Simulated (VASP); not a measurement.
TaC: core levels with PBE

Crystal: TaC.

```
Ta C
1.0
     0.00000    2.22300    2.22300
     2.22300    0.00000    2.22300
     2.22300    2.22300    0.00000
Ta C
1 1
Cartesian
  0.0000 0.0000 0.0000
  2.2230 2.2230 2.2230
```

* Program: VASP 6.6.1
* Task: core levels
* Functional: PBE
* Potentials or basis: VASP PAW PBE potentials, release 64 (Ta_pv, C)
* Cutoff: 520 eV
* k mesh: 10 × 10 × 10
* Occupations: gaussian, width 0.02 eV
* Spin: no spin polarisation
* Further INCAR settings: ALGO = Normal; EDIFF = 1e-06

```
Pressure               : 7.3 GPa
Band gap on the k mesh : none (metal or under the smearing width)
```

Levels at points of the mesh, in eV from the Fermi level:
```
           k point  band 4  band 5  band 6  band 7  band 8  band 9  band 10  band 11
(0.00, 0.00, 0.00)  -14.78   -1.26   -1.26   -1.26   -0.40   -0.40    -0.40     0.75
(0.50, 0.00, 0.00)  -10.30   -8.70   -5.44   -5.44    2.84    2.84     3.82     5.50
(0.50, 0.50, 0.00)  -12.68   -4.55   -4.50   -1.69   -1.69    2.72     4.22     4.22
```

Core levels (eV, on the scale of the bands):
```
atom                                                                                                                          levels
1 Ta  1s -67330.3, 2s -11556.1, 2p -10123.2, 3s -2637.6, 3p -2211.7, 3d -1715.4, 4s -527.7, 4p -388.0, 4d -209.4, 4f -12.1, 5s -60.3
 2 C                                                                                                                       1s -257.4
```

It took 6.1 s on 1 thread of Intel(R) Xeon(R) Platinum 8559C (Emerald Rapids), with other jobs on the host, peak memory 0.14 GiB.

The run has no spin-orbit coupling, so splittings on Ta are missing.
